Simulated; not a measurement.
Here is a calculation.

The input input.yaml:

```yaml
crystal:
  lattice:
    - [-2.784, 2.784, 2.372]
    - [2.784, -2.784, 2.372]
    - [2.784, 2.784, -2.372]
  atoms:
    - { symbol: W, position: [0.8308, 0.6692, 0.5] }
    - { symbol: W, position: [0.3308, 0.8308, 0.1616] }
    - { symbol: W, position: [0.1692, 0.3308, 0.5] }
    - { symbol: W, position: [0.6692, 0.1692, 0.8384] }
    - { symbol: B, position: [0.75, 0.75, 0.0] }
    - { symbol: B, position: [0.25, 0.25, 0.0] }
kpoints:
  mp_grid: { grid: [7, 7, 7] }
  band_path:
    path:
      - [0.0, 0.0, 0.0]
      - [0.0, 0.0, 0.5]
      - [-0.5, 0.5, 0.5]
      - [0.0, 0.0, 0.0]
      - [0.4314808966, 0.4314808966, -0.4314808966]
      - [0.25, 0.25, 0.25]
      - [0.0, 0.5, 0.0]
      - [-0.4314808966, 0.5685191034, 0.4314808966]
    npoints: 10
scf:
  occupations: { method: fermi_dirac, width: 0.05 }
hamiltonian:
  xc: r2scan
  pseudopotentials: { kind: all_electron, lapw: { basis_error: 0.002 } }
output:
  forces: true
  stress: true
  eigenvalues: true
```

Potentials or basis: all-electron LAPW, scalar-relativistic.

Launch:

```bash
$ dft run input.yaml --threads 4 --pin off --max-ram 12288MiB --backend cpu --events-out ev --progress --plain --runs-dir out
```

**Question.** Estimate the band gap along the path.

**Answer.** None (metal or under the smearing width).

**Question.** Estimate the largest force.

**Answer.** 0.096 eV/Å.

Levels at the corners of the path, in eV from the Fermi level:
| point | band 89 | band 90 | band 91 | band 92 | band 93 | band 94 | band 95 | band 96 | band 97 | band 98 |
| --- | --- | --- | --- | --- | --- | --- | --- | --- | --- | --- |
| Γ | -3.49 | -2.99 | -1.57 | -1.08 | -0.03 | 0.86 | 0.86 | 1.57 | 2.51 | 2.51 |
| X | -3.07 | -2.43 | -1.21 | -0.57 | -0.56 | 0.35 | 0.41 | 0.76 | 3.06 | 4.03 |
| M | -2.08 | -2.04 | -2.03 | -2.03 | -1.06 | 0.08 | 0.08 | 0.31 | 1.67 | 2.70 |
| Γ | -3.49 | -2.99 | -1.57 | -1.08 | -0.03 | 0.86 | 0.86 | 1.57 | 2.51 | 2.51 |
| Z | -2.33 | -2.00 | -2.00 | -1.33 | -1.07 | -0.34 | -0.34 | 0.72 | 1.12 | 3.14 |
| P | -3.40 | -3.40 | -2.24 | -2.24 | 0.16 | 0.16 | 1.62 | 1.62 | 2.67 | 2.67 |
| N | -3.08 | -3.08 | -1.91 | -1.91 | 0.33 | 0.33 | 2.06 | 2.06 | 2.67 | 2.67 |
| Z1 | -2.33 | -2.00 | -2.00 | -1.33 | -1.07 | -0.34 | -0.34 | 0.72 | 1.12 | 3.14 |

Caveat: spin-orbit coupling is left out, which moves the levels of the heavy elements.

Timing: the r2SCAN band structure behind this (6 atoms in its input) took 25 s (wall time) on 4 threads of Intel Xeon 6975P-C (Granite Rapids), with a peak memory of 1.2 GiB. The host was shared with other jobs. The program was a development build.
